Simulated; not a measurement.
Crystal: MoN2.

```
CELL_PARAMETERS angstrom
5.36471 -1.86900 0.00000
5.36471 1.86900 0.00000
-1.58576 0.00000 3.87321
ATOMIC_POSITIONS crystal
Mo 0.61685 0.61685 0.30784
Mo 0.38315 0.38315 0.69216
N 0.58500 0.58500 0.84491
N 0.41501 0.41501 0.15509
N 0.83340 0.83340 0.55653
N 0.16659 0.16659 0.44347
```

The cell comes from a database or a generator and needn't be the stable form of this composition.

Base run:

| Quantity | Value |
| --- | --- |
| Program | unnamed code |
| Functional | PBEsol |
| Potentials or basis | built-in PAW |
| Cutoff | 420 eV |
| Density cutoff | 1680 eV |
| k mesh | 8 × 8 × 7 |
| Occupations | fermi-dirac, width 0.05 eV |
| Spin | no spin polarisation |
| Hubbard terms | Mo d U = 1 eV |

Its results: band gap on the k mesh none (metal or under the smearing width); pressure -9.6 GPa; largest force 0.561 eV/Å.

**Question.** The run is repeated on the same cell with these changes: hubbard terms from Mo d U = 1 eV to Mo d U = 6 eV. What comes out?

**Answer.** Band gap on the k mesh none (metal or under the smearing width); pressure -8.6 GPa; largest force 0.613 eV/Å.

Caveats: U without spin polarisation on a metal has little footing; the PAW data sets come from PBE, with cores solved anew for the run's functional, which leaves a small shift of forces and pressure.

Not every run made on this cell is shown here.

Of two timed runs behind this (inputs of 6 atoms), the shorter took 44 s of wall time and the longer 45 s, on 2 threads of Arm Neoverse V1. Launch command: `dft run input.yaml --threads 2 --pin off --max-ram 5632MiB --backend cpu --events-out ev --progress --plain --runs-dir out`. The hosts were shared with other jobs. The program was a development build.
